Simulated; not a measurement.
## TiAu: the effect of functional

Crystal: TiAu.

```
Au Ti
1.0
     3.21002    0.00000    0.00000
     0.00000    3.21002    0.00000
     0.00000    0.00000    3.21002
Au Ti
1 1
Direct
  0.00000 0.00000 0.00000
  0.50000 0.50000 0.50000
```

Measurements of this composition are mostly on another form, of space group No. 51.

The cell isn't the ideal one: volume scaled by 0.96.

Alike in all runs:

| Property | Result |
| --- | --- |
| Program | unnamed code |
| Task | single point |
| Potentials or basis | built-in PAW |
| k mesh | 8 × 8 × 8 |
| Occupations | fermi-dirac, width 0.05 eV |
| Spin | no spin polarisation |

```tsv
functional	cutoff	pressure (GPa)
LDA	420 eV (not typed: the program's choice for these potentials)	?
PBEsol	420 eV (not typed: the program's choice for these potentials)	1.1
r2SCAN	500 eV (not typed: the program's choice for these potentials)	4.9
```

What does the run with functional LDA give?

Pressure -3.4 GPa.

Caveats: the PAW data sets come from PBE, with cores solved anew for the run's functional, which leaves a small shift of forces and pressure.

Wall time of the runs with 2 atoms in the input: LDA single point, 0.45 s; PBEsol single point, 0.45 s; r2SCAN single point, 1.1 s. They ran on 2 threads of AMD EPYC 9R45 (Zen 5). The times give a sense of scale, and aren't a controlled comparison. The hosts were shared, and the program was a development build.
